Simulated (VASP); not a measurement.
A run of VASP 6.6.1:

File INCAR:

```
SYSTEM = AlH3
  PREC = Accurate
  ENCUT = 520
  EDIFF = 1E-7
  ISMEAR = -1
  SIGMA = 0.05
  LREAL = Auto
  LASPH = .TRUE.
  NELM = 100
  ALGO = Normal
  ISIF = 2
  LWAVE = .FALSE.
  LCHARG = .TRUE.
  GGA = PS
  LELF = .TRUE.
  LVHAR = .TRUE.
  NBANDS = 46
```

The input KPOINTS:

```
regular mesh
0
G
  2 2 2
  0 0 0
```

The input POSCAR:

```
AlH3
1.0
   -4.3115400000     -2.4892690000      3.8229600000
    4.3115400000     -2.4892690000      3.8229600000
    0.0000000000      4.9785380000      3.8229600000
Al H
8 24
Direct
   -0.1339516881     -0.0019570876     -0.0563244676
    0.5505340691      0.6359559833      0.2759631253
    0.3511786440      0.5072481690     -0.1776715867
   -0.1177553456      0.0392883093      0.4839120318
    0.3453517200      0.0780922257      0.4692674611
   -0.0849907286      0.4715157633     -0.0454019259
   -0.0540676808      0.5260266707      0.4738003170
    0.3841583010     -0.0287568059     -0.0424241164
    0.4535743699      0.6221220350      0.6162647979
    0.8172751152      0.2916160699      0.5407467918
    0.6143835953      0.7433630319      0.5133427904
    0.5958945230      0.3829775606      0.3200690510
    0.1955676718      0.7102561590      0.3746760960
    0.2058154560      0.2727752894      0.5528613232
    0.8390142254     -0.1366232498      0.7153586216
    0.0880179936      1.0378410267      0.6932288069
    0.3039882875      0.5197348653      0.3196055768
   -0.0807513755      1.0765845184      0.2147209827
    0.6299188131      0.2120402825      0.4581591374
    1.0466551422      0.8132350650      0.4647482928
    0.9996151520      0.2961542076      0.2940458621
    0.3687300983      0.3962840582      0.0978251094
   -0.0811445050      0.6632298949      1.1269306605
    0.0801575921      0.6156507105      0.7566787755
    0.7581539930      0.5333851169      0.7619482403
    1.0275638729      0.2144205413     -0.0590267061
    0.3870514979      0.1487607712      0.1675955615
    0.6320015940      1.1595857054     -0.0771827542
    0.3212698297      0.2219317742      0.8405429291
    0.3603299694      0.8480443360      0.6392777757
    0.1154373823     -0.1484126573      0.9463251401
    0.5858700598      0.7804409092      0.0590766887
```

Potentials or basis: VASP PAW PBE potentials, release 64 (Al, H).

Run with:

```console
$ cat potpaw_PBE.64/Al/POTCAR potpaw_PBE.64/H/POTCAR > POTCAR
$ mpirun -np 1 vasp_std > vasp.out
```

Hardware: 1 thread of Intel(R) Xeon(R) Platinum 8488C (Sapphire Rapids), with other jobs on the host.

Q: How long does it take, and how much memory?

A: Wall time 2.2 min on 1 thread of Intel(R) Xeon(R) Platinum 8488C (Sapphire Rapids) (shared host), peak memory 0.34 GiB. Counts: scf iterations 15, k points 8.
